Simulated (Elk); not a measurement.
An Elk run on Cu with settings drawn from a wide range, so not all are converged; totals and levels move with the basis, and no second program has checked them. These are results of DFT, PBEsol, all-electron APW+lo, Dirac cores, scalar-relativistic bands (Elk 11.2.3 with local patches), not measurements. Elk's input is in atomic units.

Command: `OMP_NUM_THREADS=1 elk` The run took 18 s on 1 thread of Arm Neoverse V1 (shared host), peak memory 0.05 GiB.

```
tasks
  0
  110
  115

xctype
  22

rgkmax
  6

gmaxvr
  12

lmaxapw
  10

lmaxo
  8

lmaxi
  2

nrmtscf
  2

nempty
  8

epspot
  1e-06

epsengy
  0.0001

maxscl
  60

swidth
  0.002

stype
  3

lradstp
  4

mixtype
  3

hmaxvr
  4

tforce
  .true.

sppath
  './'

avec
  -2.72648422924 2.72648422924 2.60041706568
  2.72648422924 -2.72648422924 2.60041706568
  2.72648422924 2.72648422924 -2.60041706568

atoms
  1
  'Cu.in'
  1
  0.000000000000 0.000000000000 0.000000000000   0.000 0.000 0.000

ngridk
  11 11 11
```

Muffin-tin radii in the species files: Cu 1.82 bohr.

Structure from Materials Project entry mp-998890 (possibly hypothetical), not relaxed further.

Question: What does the run give?

Answer: It converged; total energy -1653.6064 Ha, charge error 0.0039 e; sphere charges Cu 26.84 e; gap none; Cu core levels 1s 8838.8, 2s 1059.4, 2p1/2 928.1, 2p3/2 907.7, 3s 112.4 eV below the Fermi level; 15 SCF iterations.
